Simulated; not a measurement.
Predict the output of the script below (Python API).

Script `tipt.py`:
```python
"""Density of TiPt less that of its sublattices."""

import warnings

import dft
import numpy as np

vectors0 = np.array([
    [4.60029319, 0.0, 0.0],
    [0.0, 2.76817254, 0.0],
    [0.0, 0.0, 4.85030699],
])
sites = [
    ("Ti", (0.25, 0.5, 0.69877908)),
    ("Ti", (0.75, 0.5, 0.30122092)),
    ("Pt", (0.25, 0.0, 0.18780749)),
    ("Pt", (0.75, 0.0, 0.81219251)),
]


def crystal_on(cell):
    crystal = dft.Crystal(lattice=dft.Lattice.of(cell))
    for symbol, position in sites:
        crystal = crystal.atom(symbol, position)
    return crystal

warnings.simplefilter("ignore", dft.DeckWarning)

# same cell, cutoff and mesh for the crystal and its parts
def solve(crystal):
    return (
        crystal.calculation()
        .functional("pbesol")
        .occupations("fermi_dirac", width=150 * dft.meV)
        .basis(460, grid_basis="typed")
        .kpoints(5, 8, 5)  # the mesh must be finer for metals
        .density()
        .run(threads=1)
    )


whole = solve(crystal_on(vectors0))
difference = whole.density().channels[0].density_e_per_ang3.copy()
binding = whole.report["free_energy_ev"]
for element in ["Ti", "Pt"]:
    part = dft.Crystal(lattice=dft.Lattice.of(vectors0))
    for symbol, position in sites:
        if symbol == element:
            part = part.atom(symbol, position)
    alone = solve(part)
    difference -= alone.density().channels[0].density_e_per_ang3
    binding -= alone.report["free_energy_ev"]
    print(f"{element} sublattice: {alone.report['n_electrons']:g} electrons, {alone.report['n_iterations']} iterations")

voxel = abs(np.linalg.det(vectors0)) / difference.size
print(f"energy of the crystal less its unpolarised sublattices: {binding / len(sites):.4f} eV/atom")
print(f"net charge of the difference {difference.sum() * voxel:.5f} e, charge rearranged {0.5 * np.abs(difference).sum() * voxel:.3f} e")
print(f"extremes {difference.min():.4f} and {difference.max():.4f} e/A^3")
for (symbol, position) in sites:
    index = tuple(int(round(p * n)) % n for p, n in zip(position, difference.shape))
    print(f"  change of the pseudo-density at the grid point nearest {symbol}: {difference[index]:+.4f} e/A^3")
```

```console
$ python tipt.py
Ti sublattice: 24 electrons, 6 iterations
Pt sublattice: 36 electrons, 7 iterations
energy of the crystal less its unpolarised sublattices: -2.9968 eV/atom
net charge of the difference -0.00000 e, charge rearranged 1.070 e
extremes -0.2731 and 0.1329 e/A^3
  change of the pseudo-density at the grid point nearest Ti: -0.0817 e/A^3
  change of the pseudo-density at the grid point nearest Ti: -0.0817 e/A^3
  change of the pseudo-density at the grid point nearest Pt: +0.0458 e/A^3
  change of the pseudo-density at the grid point nearest Pt: +0.0458 e/A^3
```

What to keep in mind:
- The run is spin-unpolarised.
- The mesh is modest for a metal, so energies can be off by several to tens of meV an atom and pressures by half a GPa or more; differences at equal mesh fare better.
- Spin-orbit coupling, which matters for elements this heavy, is left out.
- The fields are valence quantities on the plane-wave grid; their values near the nuclei depend on the potentials.
- The structure comes from a database of computed cells and needn't be a stable or known phase.
- Charge moved counts every rearrangement, bonding and polarisation too, and is no transfer between atoms; the bare sublattices are artificial references. Values near the nuclei depend on the potentials.
- Run time: 8.3 s on 1 thread of Arm Neoverse V2, with other jobs on the host, peak memory 0.44 GiB.
